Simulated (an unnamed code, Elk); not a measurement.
# KI by two all-electron programs

```
CELL_PARAMETERS angstrom
0.00000 3.52455 3.52455
3.52455 0.00000 3.52455
3.52455 3.52455 0.00000
ATOMIC_POSITIONS crystal
K 0.00000 0.00000 0.00000
I 0.50000 0.50000 0.50000
```

Atoms are numbered in the order listed.

Conventional cell: a = 7.049 Å, b = 7.049 Å, c = 7.049 Å, α = 90.00°, β = 90.00°, γ = 90.00°. Around K (atom 1) lie 6 I at 3.52 Å. I (atom 2) is surrounded by 6 K at 3.52 Å.

The cell is COD entry 9009735, as deposited and not checked against the literature; nothing was relaxed.

No spin–orbit coupling, which matters for the heavy atoms here.

Methods: DFT, PBE, all-electron LAPW, scalar-relativistic (unnamed code); DFT, PBE, all-electron APW+lo, Dirac cores, scalar-relativistic bands (Elk 11.2.3 with local patches).

For LAPW: a Γ-centred 8×8×8 k mesh, Fermi–Dirac smearing of 0.01 eV, basis error target 1 meV/atom, no spin polarisation. Elk uses a Γ-centred 7×7×7 k mesh, Fermi–Dirac smearing of 0.0136 eV, R·Kmax = 8 on the mean sphere radius, lmax = 10; local orbitals for empty d or f shells were added to the species files.

Levels are in eV from the valence-band top of each run, named by the unnamed code's filling and matched by band index.

```csv
quantity,unnamed code,Elk,difference
band gap (eV),3.983,3.996,+0.013
"third level below zero at L (0.500, 0.500, 0.500)",-1.334,-1.330,+0.004
"highest filled level at L (0.500, 0.500, 0.500)",-0.342,-0.341,+0.001
"lowest empty level at L (0.500, 0.500, 0.500)",5.535,5.547,+0.012
"third level below zero at W (0.500, 0.250, 0.750)",-0.734,-0.732,+0.002
"highest filled level at W (0.500, 0.250, 0.750)",-0.607,-0.605,+0.002
"lowest empty level at W (0.500, 0.250, 0.750)",6.475,6.486,+0.011
"third level below zero at U (0.625, 0.250, 0.625)",-0.864,-0.861,+0.003
"highest filled level at U (0.625, 0.250, 0.625)",-0.386,-0.385,+0.001
"lowest empty level at U (0.625, 0.250, 0.625)",5.615,5.627,+0.012
```

(1) How closely do the listed levels (all under 8 eV) agree, and where least?

## Answers

(1) On average within 5 meV; the largest difference is 12 meV, for the lowest empty level at L (0.500, 0.500, 0.500). Mesh, smearing or basis can differ between the runs, so the differences give a measure of numerical error and don't rank the programs.

Wall times with 2 atoms in the input: unnamed code, 5.5 s on one thread (processor not recorded). Some hosts were shared, and the unnamed code was a development build.
